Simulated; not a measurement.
The following input was run with an electronic-structure code.

```yaml
crystal:
  lattice:
    - [3.7331286557, 0.0, 0.0]
    - [-1.8665643278, 3.2329842514, 0.0]
    - [0.0, 0.0, 5.37022018]
  atoms:
    - { symbol: Sn, position: [0.0, 0.0, 0.0030938309] }
    - { symbol: S, position: [0.6666666667, 0.3333333333, 0.2290219897] }
    - { symbol: S, position: [0.3333333333, 0.6666666667, 0.7678841795] }
basis:
  ecutwfc: 420
kpoints:
  mp_grid: { grid: [9, 9, 6] }
hamiltonian:
  xc: pbe
scf:
  occupations: { method: gaussian, width: 0.02 }
output:
  forces: true
  stress: true
  eigenvalues: true
  populations: true
  write_density: true
  write_potential: true
  elf: true
  volumetric_format: npy
```

Run as
```bash
dft run input.yaml --threads 1 --pin off --max-ram 1331MiB --backend cpu --events-out ev --progress --plain --runs-dir out
```

Level of theory: DFT PBE, scalar-relativistic, plane waves, PAW.

From the run's log, abridged (final results; tables in files aren't shown):

```
SCF 1 converged in 7 iterations: F = -7828.854720 eV  dr2 = 5.63e-9
SCF converged after 7 iterations
Free energy (F): -7828.854720 eV
Harris-Foulkes:  -7828.854720 eV  (|F-HF|=8.39e-10)
Internal energy: -7828.854720 eV  (E = F + TS)
E sigma→0 (E₀):  -7828.854720 eV
Fermi energy:    8.270889 eV
--- Per-component energies (eV) ---
  E_band       = -106.544919
  E_kinetic    = 407.030814
  E_local      = -1541.323756  (includes V_loc(G=0)·N_el)
  E_nonlocal   = 27.540577
  E_hartree    = 824.117781
  E_xc         = -576.918186
  E_vxc        = -271.762788  (∫ρ·V_xc dr)
  E_paw        = -5344.260745  (= ΣΔE_a)
  E_vpaw       = -376.265203  (= ΣTr[D̂ρ^β])
  E_aug_tail   = 0.000003  (compensation charges beyond the density's cutoff)
  E_ewald      = -1625.041206
  E_smearing   =  0.000000  (= −TS)
--- Forces (eV/Å), atoms counted from 1 ---
  atom   1  Sn     0.00000000     0.00000000    -0.41020354
  atom   2  S      0.00000000     0.00000000     2.50426661
  atom   3  S      0.00000000     0.00000000    -2.09404775
--- Stress (GPa, compression-positive) ---
       10.950367       0.000000       0.000000
        0.000000      10.950367       0.000000
        0.000000       0.000000      16.682614
  P = ⅓ Tr σ = 12.8611 GPa (128.611 kbar)
--- Band table (eV; the first three rows and the last of 62) ---
  k-point 0: bands = ["-13.9054", "-13.9054", "-13.8651", "-13.8104", "-13.8104", "-7.2398", "-4.4126", "2.2499", "5.7714", "5.7714", "6.1585", "6.1585", "7.7411", "8.8007", "10.2133", "12.2113", "12.2113"]
  k-point 1: bands = ["-13.9054", "-13.9054", "-13.8650", "-13.8104", "-13.8104", "-7.1994", "-4.5207", "2.5073", "5.7539", "5.7539", "6.1964", "6.1964", "7.1757", "9.1616", "10.2621", "12.1092", "12.1092"]
  k-point 2: bands = ["-13.9054", "-13.9054", "-13.8648", "-13.8105", "-13.8105", "-7.1110", "-4.7365", "3.1245", "5.7260", "5.7260", "6.2606", "6.2657", "6.2657", "9.5640", "10.3631", "11.9183", "11.9183"]
  k-point 61: bands = ["-13.9484", "-13.9419", "-13.8059", "-13.7999", "-13.7990", "-4.5682", "-4.4110", "-0.6820", "2.6609", "2.8037", "3.4739", "7.2752", "7.2860", "11.0227", "13.7614", "13.8144", "14.4419"]
--- Löwdin populations: 3 sites ---
  site symbol q [e]
     0     Sn     13.1380
     1      S      6.3409
     2      S      6.3548
  spilling = 0.006397 (of n_electrons = 26.000000)
```

Self-consistency was reached.

Time and hardware: the PBE single point behind this (3 atoms in its input) took 19 s on one thread (processor not recorded). The program was a development build.
